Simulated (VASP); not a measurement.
# Si2N2O (Cmc2_1) in VASP: a series of runs, part 2 of 2

VASP 6.6.1. The steps go on from the part before.

## 3. Band structure, r2SCAN

Input file INCAR:

```
ALGO = Normal ; EDIFF = 1E-7
ENCUT = 520 ; ISIF = 2
ISMEAR = 0 ; LASPH = T
LCHARG = F ; LMIXTAU = T
LREAL = F ; LWAVE = F
METAGGA = R2SCAN ; NELM = 60
PREC = Accurate ; SIGMA = 0.02
```

Input file KPOINTS:

```
k-points
0
Gamma
  4 4 4
```

Input file POSCAR:

```
Si2N2O
1.0
    4.4640200000     -2.7596800000      0.0000000000
    4.4640200000      2.7596800000      0.0000000000
    0.0000000000      0.0000000000      4.8669700000
Si N O
4 4 2
Direct
    0.0260900000      0.3274600000      0.2710200000
    0.9739100000      0.6725400000      0.7710200000
    0.3274600000      0.0260900000      0.7710200000
    0.6725400000      0.9739100000      0.2710200000
    0.0944900000      0.3425100000      0.6160400000
    0.9055100000      0.6574900000      0.1160400000
    0.3425100000      0.0944900000      0.1160400000
    0.6574900000      0.9055100000      0.6160400000
    0.7890900000      0.2109100000      0.2186000000
    0.2109100000      0.7890900000      0.7186000000
```

Input file KPOINTS_OPT:

```
path GXSRAZGYX1A1TY,ZT
15
line-mode
reciprocal
 0.0000000000  0.0000000000  0.0000000000  G
 0.3455443912 -0.3455443912  0.0000000000  X

 0.3455443912 -0.3455443912  0.0000000000  X
 0.0000000000 -0.5000000000  0.0000000000  S

 0.0000000000 -0.5000000000  0.0000000000  S
 0.0000000000 -0.5000000000 -0.5000000000  R

 0.0000000000 -0.5000000000 -0.5000000000  R
 0.3455443912 -0.3455443912 -0.5000000000  A

 0.3455443912 -0.3455443912 -0.5000000000  A
 0.0000000000  0.0000000000 -0.5000000000  Z

 0.0000000000  0.0000000000 -0.5000000000  Z
 0.0000000000  0.0000000000  0.0000000000  G

 0.0000000000  0.0000000000  0.0000000000  G
-0.5000000000 -0.5000000000  0.0000000000  Y

-0.5000000000 -0.5000000000  0.0000000000  Y
-0.3455443912 -0.6544556088  0.0000000000  X1

-0.3455443912 -0.6544556088  0.0000000000  X1
-0.3455443912 -0.6544556088 -0.5000000000  A1

-0.3455443912 -0.6544556088 -0.5000000000  A1
-0.5000000000 -0.5000000000 -0.5000000000  T

-0.5000000000 -0.5000000000 -0.5000000000  T
-0.5000000000 -0.5000000000  0.0000000000  Y

 0.0000000000  0.0000000000 -0.5000000000  Z
-0.5000000000 -0.5000000000 -0.5000000000  T
```

Potentials or basis: VASP PAW PBE potentials, release 64 (Si, N, O).

On the command line:

```
$ cat potpaw_PBE.64/Si/POTCAR potpaw_PBE.64/N/POTCAR potpaw_PBE.64/O/POTCAR > POTCAR
$ mpirun -np 1 vasp_std > vasp.out
```

OUTCAR:

```text
EDIFF = 1E-7
   ENCUT = 520
   ISIF = 2
   ISMEAR = 0
   LASPH = T
   LREAL = F
   METAGGA = R2SCAN
   NELM = 60
   PREC = Accurate

 ion  position               nearest neighbor table
   1  0.026  0.327  0.271-   9 1.63   5 1.73   6 1.73   7 1.73   3 2.95   3 2.95   2 2.97   2 2.97
                             4 3.05   4 3.05
   2  0.974  0.673  0.771-  10 1.63   6 1.73   5 1.73   8 1.73   4 2.95   4 2.95   1 2.97   1 2.97
                             3 3.05   3 3.05
   3  0.327  0.026  0.771-  10 1.63   7 1.73   8 1.73   5 1.73   1 2.95   1 2.95   4 2.97   4 2.97
                             2 3.05   2 3.05
[... 918 lines left out ...]

 VOLUME and BASIS-vectors are now :
 -----------------------------------------------------------------------------
  energy-cutoff  :      520.00
  volume of cell :      119.92
      direct lattice vectors                 reciprocal lattice vectors
     4.464020000 -2.759680000  0.000000000     0.112006667 -0.181180427  0.000000000
     4.464020000  2.759680000  0.000000000     0.112006667  0.181180427  0.000000000
     0.000000000  0.000000000  4.866970000     0.000000000  0.000000000  0.205466646

 POSITION                                       TOTAL-FORCE (eV/Angst)
 -----------------------------------------------------------------------------------
      1.57825      0.83168      1.31905        -0.053542      0.018706     -0.007345
      7.34979     -0.83168      3.75253         0.053542     -0.018706     -0.007345
      1.57825     -0.83168      3.75253        -0.053542     -0.018706     -0.007345
      7.34979      0.83168      1.31905         0.053542      0.018706     -0.007345
      1.95078      0.68446      2.99825        -0.008436     -0.000005     -0.038638
      6.97726     -0.68446      0.56476         0.008436      0.000005     -0.038638
      1.95078     -0.68446      0.56476        -0.008436      0.000005     -0.038638
      6.97726      0.68446      2.99825         0.008436     -0.000005     -0.038638
      4.46402     -1.59559      1.06392         0.000000     -0.108714      0.091967
      4.46402      1.59559      3.49740         0.000000      0.108714      0.091967
 -----------------------------------------------------------------------------------
    total drift:                               -0.000000      0.000000     -0.001515

  FREE ENERGIE OF THE ION-ELECTRON SYSTEM (eV)
  ---------------------------------------------------
  free  energy   TOTEN  =      -102.1580779269 eV

  energy  without entropy=     -102.1580779269  energy(sigma->0) =     -102.15807793
```

OSZICAR:

```text
N       E                     dE             d eps       ncg     rms          rms(c)
DAV:   1     0.241578710009E+03    0.24158E+03   -0.25051E+04  1260   0.150E+03
DAV:   2    -0.106757353889E+03   -0.34834E+03   -0.33751E+03  1694   0.324E+02
DAV:   3    -0.126788179424E+03   -0.20031E+02   -0.19960E+02  1512   0.863E+01
DAV:   4    -0.127109767582E+03   -0.32159E+00   -0.32088E+00  1552   0.117E+01
DAV:   5    -0.127116976759E+03   -0.72092E-02   -0.72059E-02  1452   0.173E+00    0.260E+01
DAV:   6    -0.105607140221E+03    0.21510E+02   -0.35917E+01  1464   0.298E+01    0.146E+01
DAV:   7    -0.100395919890E+03    0.52112E+01   -0.19101E+00  1524   0.100E+01    0.559E+00
DAV:   8    -0.106583113259E+03   -0.61872E+01   -0.37710E+00  1416   0.108E+01    0.333E+00
DAV:   9    -0.101852117081E+03    0.47310E+01   -0.16620E+00  1326   0.868E+00    0.549E-01
DAV:  10    -0.102039828394E+03   -0.18771E+00   -0.30693E-01  1320   0.434E+00    0.591E-01
[... 91 further cycles ...]
DAV:  10    -0.380536559677E+04   -0.14394E-07     1002
       N       E                     dE             ncg
DAV:   1     0.115028670520E+05   -0.13371E+05      720
DAV:   2     0.759147696731E+04   -0.39114E+04      988
DAV:   3     0.737289127823E+04   -0.21859E+03      864
DAV:   4     0.736929830103E+04   -0.35930E+01      874
DAV:   5     0.736921677736E+04   -0.81524E-01      804
DAV:   6     0.736921349454E+04   -0.32828E-02      952
DAV:   7     0.736921345165E+04   -0.42889E-04      810
DAV:   8     0.736921344997E+04   -0.16852E-05      808
DAV:   9     0.736921344989E+04   -0.77407E-07      538
```

It took 17 min on 1 thread of AMD EPYC 9R45 (Zen 5), shared host; peak memory 0.25 GiB.

What came out:

```yaml
Free_energy: -102.1581 eV
Pressure: -2.4 GPa
Largest_force: 0.142 eV/Å
Band_gap_on_the_k_mesh: 5.56 eV, direct
Band_gap_along_the_path: 5.56 eV, direct
```

Forces on the atoms (eV/Å):
```
Si  -0.054  0.019 -0.007
Si   0.054 -0.019 -0.007
Si  -0.054 -0.019 -0.007
Si   0.054  0.019 -0.007
N   -0.008  0.000 -0.039
N    0.008  0.000 -0.039
N   -0.008  0.000 -0.039
N    0.008  0.000 -0.039
O    0.000 -0.109  0.092
O    0.000  0.109  0.092
```

Levels at the corners of the path, in eV from the valence-band top:
```tsv
point	band 20	band 21	band 22	band 23	band 24	band 25	band 26	band 27	band 28	band 29
Γ	-1.79	-1.77	-1.08	-0.83	0.00	5.56	7.18	7.21	8.01	8.57
X	-2.30	-2.16	-1.11	-0.71	-0.53	7.30	7.58	7.98	8.09	8.66
X	-2.30	-2.16	-1.11	-0.71	-0.53	7.30	7.58	7.98	8.09	8.66
S	-2.36	-1.88	-1.32	-0.73	-0.43	7.55	7.55	7.69	7.74	8.81
S	-2.36	-1.88	-1.32	-0.73	-0.43	7.55	7.55	7.69	7.74	8.81
R	-2.44	-1.48	-1.48	-0.71	-0.71	7.55	7.55	7.70	7.70	8.22
R	-2.44	-1.48	-1.48	-0.71	-0.71	7.55	7.55	7.70	7.70	8.22
A	-2.33	-1.34	-1.34	-1.03	-1.03	7.33	7.33	7.82	7.82	8.15
A	-2.33	-1.34	-1.34	-1.03	-1.03	7.33	7.33	7.82	7.82	8.15
Z	-2.02	-1.48	-1.48	-0.23	-0.23	6.56	6.56	7.12	7.12	7.79
Z	-2.02	-1.48	-1.48	-0.23	-0.23	6.56	6.56	7.12	7.12	7.79
Γ	-1.79	-1.77	-1.08	-0.83	0.00	5.56	7.18	7.21	8.01	8.57
Γ	-1.79	-1.77	-1.08	-0.83	0.00	5.56	7.18	7.21	8.01	8.57
Y	-2.45	-2.30	-1.00	-0.47	-0.25	7.12	7.31	7.78	8.20	8.25
Y	-2.45	-2.30	-1.00	-0.47	-0.25	7.12	7.31	7.78	8.20	8.25
X1	-2.30	-2.16	-1.11	-0.71	-0.53	7.30	7.58	7.98	8.09	8.66
X1	-2.30	-2.16	-1.11	-0.71	-0.53	7.30	7.58	7.98	8.09	8.66
A1	-2.33	-1.34	-1.34	-1.03	-1.03	7.33	7.33	7.82	7.82	8.15
A1	-2.33	-1.34	-1.34	-1.03	-1.03	7.33	7.33	7.82	7.82	8.15
T	-2.40	-1.63	-1.63	-0.63	-0.63	6.79	6.79	7.76	7.76	8.48
T	-2.40	-1.63	-1.63	-0.63	-0.63	6.79	6.79	7.76	7.76	8.48
Y	-2.45	-2.30	-1.00	-0.47	-0.25	7.12	7.31	7.78	8.20	8.25
Z	-2.02	-1.48	-1.48	-0.23	-0.23	6.56	6.56	7.12	7.12	7.79
T	-2.40	-1.63	-1.63	-0.63	-0.63	6.79	6.79	7.76	7.76	8.48
```

Caveat: the PAW data sets were made with another functional, which shifts forces and pressure a little.

## 4. Band structure, TB-mBJ

POSCAR is that of step 3.

Input file INCAR.step1:

```
ALGO = Normal ; EDIFF = 1E-5
ENCUT = 520 ; GGA = PE
ISIF = 2 ; ISMEAR = 0
LASPH = T ; LCHARG = F
LREAL = F ; LWAVE = T
NELM = 60 ; PREC = Accurate
SIGMA = 0.02
```

Input file INCAR.step2:

```
ALGO = Normal ; EDIFF = 1E-7
ENCUT = 520 ; ISIF = 2
ISMEAR = 0 ; ISTART = 1
LASPH = T ; LCHARG = F
LREAL = F ; LWAVE = F
METAGGA = MBJ ; NELM = 60
PREC = Accurate ; SIGMA = 0.02
```

KPOINTS is that of step 3.

KPOINTS_OPT is that of step 3.

On the command line:

```
$ cat potpaw_PBE.64/Si/POTCAR potpaw_PBE.64/N/POTCAR potpaw_PBE.64/O/POTCAR > POTCAR
$ cp INCAR.step1 INCAR
$ mpirun -np 1 vasp_std > vasp.out
$ cp INCAR.step2 INCAR
$ mpirun -np 1 vasp_std > vasp.out
```

Run time: 8.5 min. Hardware: 1 thread of AMD EPYC 9R45 (Zen 5), shared host; peak memory 0.25 GiB.

Results (log left out):

```
Band gap on the k mesh  : 6.78 eV, direct
Band gap along the path : 6.78 eV, direct
```

Levels at the corners of the path, in eV from the valence-band top:
| point | band 22 | band 23 | band 24 | band 25 | band 26 | band 27 |
| --- | --- | --- | --- | --- | --- | --- |
| Γ | -0.97 | -0.71 | 0.00 | 6.78 | 7.87 | 8.53 |
| X | -0.98 | -0.63 | -0.49 | 8.41 | 8.69 | 8.78 |
| X | -0.98 | -0.63 | -0.49 | 8.41 | 8.69 | 8.78 |
| S | -1.18 | -0.64 | -0.40 | 8.57 | 8.78 | 8.80 |
| S | -1.18 | -0.64 | -0.40 | 8.57 | 8.78 | 8.80 |
| R | -1.30 | -0.64 | -0.64 | 8.61 | 8.61 | 8.72 |
| R | -1.30 | -0.64 | -0.64 | 8.61 | 8.61 | 8.72 |
| A | -1.19 | -0.90 | -0.90 | 8.21 | 8.21 | 8.84 |
| A | -1.19 | -0.90 | -0.90 | 8.21 | 8.21 | 8.84 |
| Z | -1.29 | -0.23 | -0.23 | 7.40 | 7.40 | 7.98 |
| Z | -1.29 | -0.23 | -0.23 | 7.40 | 7.40 | 7.98 |
| Γ | -0.97 | -0.71 | 0.00 | 6.78 | 7.87 | 8.53 |
| Γ | -0.97 | -0.71 | 0.00 | 6.78 | 7.87 | 8.53 |
| Y | -0.86 | -0.43 | -0.25 | 7.92 | 8.39 | 8.51 |
| Y | -0.86 | -0.43 | -0.25 | 7.92 | 8.39 | 8.51 |
| X1 | -0.98 | -0.63 | -0.49 | 8.41 | 8.69 | 8.78 |
| X1 | -0.98 | -0.63 | -0.49 | 8.41 | 8.69 | 8.78 |
| A1 | -1.19 | -0.90 | -0.90 | 8.21 | 8.21 | 8.84 |
| A1 | -1.19 | -0.90 | -0.90 | 8.21 | 8.21 | 8.84 |
| T | -1.45 | -0.57 | -0.57 | 7.61 | 7.61 | 8.68 |
| T | -1.45 | -0.57 | -0.57 | 7.61 | 7.61 | 8.68 |
| Y | -0.86 | -0.43 | -0.25 | 7.92 | 8.39 | 8.51 |
| Z | -1.29 | -0.23 | -0.23 | 7.40 | 7.40 | 7.98 |
| T | -1.45 | -0.57 | -0.57 | 7.61 | 7.61 | 8.68 |

Caveat: the PAW data sets were made with another functional, which shifts forces and pressure a little.

## 5. Overview

```tsv
level	further INCAR settings	gap on the mesh (eV)	pressure (GPa)	largest force (eV/Å)
PBEsol	ALGO = Fast; EDIFF = 1e-07	4.94	0.1	0.01
r2SCAN	ALGO = Normal; EDIFF = 1e-07	5.56	-2.4	0.14
TB-mBJ	ALGO = Normal; EDIFF = 1e-07	6.78	-	-
```

Alike in all rows: task band structure; potentials or basis VASP PAW PBE potentials, release 64 (Si, N, O); no spin polarisation; cell as given; k mesh 4 × 4 × 4; cutoff (eV) 520; smearing gaussian 0.02 eV.

On the cell as given the gap runs from 4.94 eV (PBEsol) to 6.78 eV (TB-mBJ).

Caveats: the PAW data sets were made with another functional, which shifts forces and pressure a little.

Absolute energies hang on the potentials; compare differences alone.
